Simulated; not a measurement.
# ZnNi: how the free axis answers a strain

ZnNi, P4/mmm, a = 2.669 Å, c = 3.221 Å. The structure is a COD entry; whether it is the stable form wasn't checked. The program: PBEsol, PAW, 420 eV, Γ-centred 20×20×16 mesh on 2 atoms, Gaussian smearing 0.10 eV; no spin polarisation. Series: uniaxial strain along a, with b, c and atoms relaxed; x is the strain in per cent. y is the change of c in per cent of 3.221 Å.

```
x (%) y (%)
 -3.0      ?
 -2.0   1.86
 -1.0   0.93
  0.0   0.00
  1.0  -0.84
  2.0  -1.70
  3.0  -2.65
```

Fit y = c1 x + c2 x² to the other rows, say what c1 measures, and predict the missing y.

Least squares on the rows shown. y = −0.9013 x + 0.01058 x². So −c1 = 0.901 is Poisson's ratio for this pair of axes, over the isotropic limit of 0.5, which a direction in an anisotropic crystal may pass. Along b the same runs (not shown) give -0.15: b grows with the strained axis. With a term in x³ added, the coefficient of x becomes -0.8606, 5 % less, which shows how far this figure hangs on the form. At x = -3.0 the fit asked for gives 2.80 %. The run gave 2.75 %, so the fit is 0.05 % too high, within twice the rms miss on the fitted rows (0.04 %).

Wall time of the runs with 2 atoms in the input, where recorded: PBEsol single point, 11 s on one thread of Arm Neoverse V2; PBEsol cell relaxation (6 runs), 3.2 min each on one thread of Arm Neoverse V1. The times give a sense of scale, and aren't a controlled comparison. The hosts were shared, and the program was a development build.
